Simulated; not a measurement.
Set up this calculation, as the native input.

```yaml
Task: single point
Functional: PBEsol
Potentials_or_basis: all-electron LAPW, scalar-relativistic
Cutoff: 262 eV (chosen from the basis error)
Basis_error_allowed: 0.001 eV/atom
k_mesh: 11 × 11 × 6
Occupations: fermi-dirac, width 0.05 eV
Spin: no spin polarisation
```

Crystal: MoPt.

```
CELL_PARAMETERS angstrom
2.82147 0.00000 0.00000
-1.41074 2.44347 0.00000
0.00000 0.00000 4.52709
ATOMIC_POSITIONS crystal
Pt 0.34047 0.67030 0.50350
Mo 0.67742 0.33100 0.01314
```

The cell comes from a database or a generator and needn't be the stable form of this composition.

The cell isn't the ideal one: atoms moved at random, drawn with an rms of 0.05 Å.

These files were run (other wordings do the same):

input.yaml

```yaml
crystal:
  lattice:
    - [2.8214747274, 0.0, 0.0]
    - [-1.4107373637, 2.44346879, 0.0]
    - [0.0, 0.0, 4.527088]
  atoms:
    - { symbol: Pt, position: [0.340468, 0.670303, 0.503502] }
    - { symbol: Mo, position: [0.677421, 0.331004, 0.01314] }
kpoints:
  mp_grid: { grid: [11, 11, 6] }
scf:
  occupations: { method: fermi_dirac, width: 0.05 }
hamiltonian:
  xc: pbesol
  pseudopotentials: { kind: all_electron, lapw: { basis_error: 0.001 } }
output:
  forces: true
  stress: true
  eigenvalues: true
  populations: true
```

Potentials or basis: all-electron LAPW, scalar-relativistic.

The run is started by

```sh
$ dft run input.yaml --threads 1 --pin off --max-ram 3072MiB --backend cpu --events-out ev --progress --plain --runs-dir out
```

Results of the run:

```json
{"Pressure": "-10.6 GPa", "Largest force": "0.413 eV/Å", "Band gap on the k mesh": "none (metal or under the smearing width)"}
```

Wall time 4.3 min on 1 thread of Arm Neoverse V2, with other jobs on the host, peak memory 1.2 GiB.
